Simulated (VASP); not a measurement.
The system is MgSc2Se4.

```
Mg Sc Se
1.0
     0.00000    5.59119    5.59119
     5.59119    0.00000    5.59119
     5.59119    5.59119    0.00000
Mg Sc Se
2 4 8
Direct
  0.25000 0.25000 0.25000
  0.00000 0.00000 0.00000
  0.12500 0.62500 0.62500
  0.62500 0.12500 0.62500
  0.62500 0.62500 0.12500
  0.62500 0.62500 0.62500
  0.85301 0.38233 0.38233
  0.38233 0.85301 0.38233
  0.38233 0.38233 0.85301
  0.38233 0.38233 0.38233
  0.39699 0.86767 0.86767
  0.86767 0.39699 0.86767
  0.86767 0.86767 0.39699
  0.86767 0.86767 0.86767
```

The cell comes from a database or a generator and needn't be the stable form of this composition.

| Property | Result |
| --- | --- |
| Program | VASP 6.6.1 |
| Task | relaxation of cell and atoms |
| Functional | LDA |
| Potentials or basis | VASP PAW LDA potentials, release 64 (Mg, Sc_sv, Se) |
| Cutoff | 600 eV |
| k mesh | 4 × 4 × 4 |
| Occupations | gaussian, width 0.03 eV |
| Spin | no spin polarisation |

At the start: pressure -3.6 GPa; volume 24.97 Å³/atom.

Q: How do energy, volume and symmetry change on relaxing?

A: Over 6 steps the energy falls by 16.2 meV/atom and the volume is 23.65 Å³/atom (-5.3 %); space group Fd-3m (No. 227, to 0.05 Å).

The path:
| step | energy change (eV) | largest force (eV/Å) | pressure (GPa) | volume (Å³) |
| --- | --- | --- | --- | --- |
| 1 | 0.0000 | 0.2692 | -3.59 | 349.58 |
| 2 | -0.1634 | 0.2163 | 2.13 | 322.06 |
| 3 | -0.2261 | 0.0361 | -0.03 | 331.13 |
| 4 | -0.2260 | 0.0440 | 0.05 | 330.76 |
| 5 | -0.2265 | 0.0128 | -0.04 | 331.06 |
| 6 | -0.2265 | 0.0080 | -0.06 | 331.12 |

Final structure:
```cif
data_structure
_symmetry_space_group_name_H-M 'P 1'
_symmetry_Int_Tables_number 1
_cell_length_a 7.7655
_cell_length_b 7.7655
_cell_length_c 7.7655
_cell_angle_alpha 60.000
_cell_angle_beta 60.000
_cell_angle_gamma 60.000
_cell_volume 331.12
loop_
_atom_site_label
_atom_site_type_symbol
_atom_site_fract_x
_atom_site_fract_y
_atom_site_fract_z
_atom_site_occupancy
Mg1 Mg 0.25000 0.25000 0.25000 1
Mg2 Mg 0.00000 0.00000 0.00000 1
Sc1 Sc 0.12500 0.62500 0.62500 1
Sc2 Sc 0.62500 0.12500 0.62500 1
Sc3 Sc 0.62500 0.62500 0.12500 1
Sc4 Sc 0.62500 0.62500 0.62500 1
Se1 Se 0.85204 0.38265 0.38265 1
Se2 Se 0.38265 0.85204 0.38265 1
Se3 Se 0.38265 0.38265 0.85204 1
Se4 Se 0.38265 0.38265 0.38265 1
Se5 Se 0.39796 0.86735 0.86735 1
Se6 Se 0.86735 0.39796 0.86735 1
Se7 Se 0.86735 0.86735 0.39796 1
Se8 Se 0.86735 0.86735 0.86735 1
```

The LDA cell relaxation behind this (14 atoms in its input) needed 3.3 min of wall time on 4 MPI ranks of Intel Xeon 6975P-C (Granite Rapids). The command was `mpirun -np 4 vasp_std > vasp.out`. The host was shared with other jobs.
